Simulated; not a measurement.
ScB2:

```
Sc B
1.0
     3.15000    0.00000    0.00000
    -1.57500    2.72798    0.00000
     0.00000    0.00000    3.52000
Sc B
1 2
Direct
  0.00000 0.00000 0.00000
  0.66667 0.33333 0.50000
  0.33333 0.66667 0.50000
```

Base run:

| Property | Result |
| --- | --- |
| Program | unnamed code |
| Functional | PBEsol |
| Potentials or basis | built-in PAW |
| Cutoff | 420 eV |
| Density cutoff | 1680 eV |
| k mesh | 10 × 10 × 8 |
| Occupations | fermi-dirac, width 0.05 eV |
| Spin | no spin polarisation |
| Hubbard terms | Sc d U = 5 eV |

Its results: band gap on the k mesh none (metal or under the smearing width); pressure 1.9 GPa.

Q: After a change of settings the same cell gave: band gap on the k mesh none (metal or under the smearing width); pressure 0.4 GPa. Which change was it?
A. hubbard terms from Sc d U = 5 eV to Sc d U = 1 eV
B. hubbard terms from Sc d U = 5 eV to Sc d U = 4 eV
C. occupations from fermi-dirac, width 0.05 eV to gaussian, width 0.05 eV; hubbard terms from Sc d U = 5 eV to none; hubbard projectors from ortho-atomic (the default) to none
D. hubbard terms from Sc d U = 5 eV to none; hubbard projectors from ortho-atomic (the default) to none

A: B.

Caveats: U without spin polarisation on a metal has little footing; the PAW data sets come from PBE, with cores solved anew for the run's functional, which leaves a small shift of forces and pressure; the U is typed as a test and isn't derived for this compound.

Not every run made on this cell is shown here.

Wall times with 3 atoms in the input: PBEsol band structure, 0.87 s on 2 threads of AMD EPYC 9R45 (Zen 5); PBEsol+U band structure (7 runs), 1.2 to 1.5 s each on 2 threads of AMD EPYC 9R45 (Zen 5); PBEsol single point, 1.6 s on one thread of Intel Xeon at 2.3 GHz. The times give a sense of scale, and aren't a controlled comparison. The hosts were shared, so the times are rough. The program was a development build.
